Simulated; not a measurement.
**Ni: the effect of functional**

Ni:

```
Ni
1.0
     0.00000    1.76044    1.76044
     1.76044    0.00000    1.76044
     1.76044    1.76044    0.00000
Ni
1
Cartesian
  0.0000 0.0000 0.0000
```

The cell isn't the ideal one: volume scaled by 1.04.

Alike in all runs:

- Program: an electronic-structure code
- Task: single point
- Potentials or basis: all-electron LAPW, scalar-relativistic
- Cutoff: 310 eV (chosen from the basis error)
- Basis error allowed: 0.001 eV/atom
- k mesh: 13 × 13 × 13
- Occupations: fermi-dirac, width 0.05 eV
- Spin: collinear spin, ferromagnetic start
- Starting moments: [1.0] μB

```tsv
functional	pressure (GPa)	moment (μB)
LDA	-17.6	0.62
PBEsol	-10.2	0.63
r2SCAN	?	?
```

Problem. What does the run with functional r2SCAN give?

Solution. Pressure -7.2 GPa; moment 0.76 μB.

Wall-clock times: LDA single point, 8.3 s; PBEsol single point, 8.7 s; r2SCAN single point, 24 s. They ran on 2 threads of Arm Neoverse V1. Each time covers all that its run computed. The hosts were shared, and the program was a development build.
